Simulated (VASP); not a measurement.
A run of VASP 6.6.1 is set up as follows.

File INCAR:

```
  PREC = Accurate
  ENCUT = 520
  EDIFF = 1E-7
  ISMEAR = -1
  SIGMA = 0.05
  LREAL = F
  LASPH = T
  NELM = 60
  ALGO = Normal
  ISIF = 2
  LWAVE = F
  LCHARG = T
  GGA = PE
  LELF = T
  LVHAR = T
  NBANDS = 15
```

File KPOINTS:

```
regular mesh
0
Gamma
  6 6 6
```

The input POSCAR:

```
CsI
1.0
    0.0000000000      3.9816709171      3.9816709171
    3.9816709171      0.0000000000      3.9816709171
    3.9816709171      3.9816709171      0.0000000000
Cs I
1 1
Direct
    0.0000000000      0.0000000000      0.0000000000
    0.5000000000      0.5000000000      0.5000000000
```

Potentials or basis: VASP PAW PBE potentials, release 64 (Cs_sv, I).

Command:

```console
$ cat potpaw_PBE.64/Cs_sv/POTCAR potpaw_PBE.64/I/POTCAR > POTCAR
$ mpirun -np 1 vasp_std > vasp.out
```

**Question.** What does it give for the band gap on the k mesh?

**Answer.** 3.78 eV, direct.

**Question.** Predict the pressure.

**Answer.** -0.3 GPa.

Caveat: spin-orbit coupling is left out, which moves the levels of the heavy elements. A k mesh can miss the band edges.

Time and hardware: the PBE single point behind this (2 atoms in its input) needed 70 s on one MPI rank of AMD EPYC 7R43 (Zen 3). The host was shared with other jobs, which can slow a run.
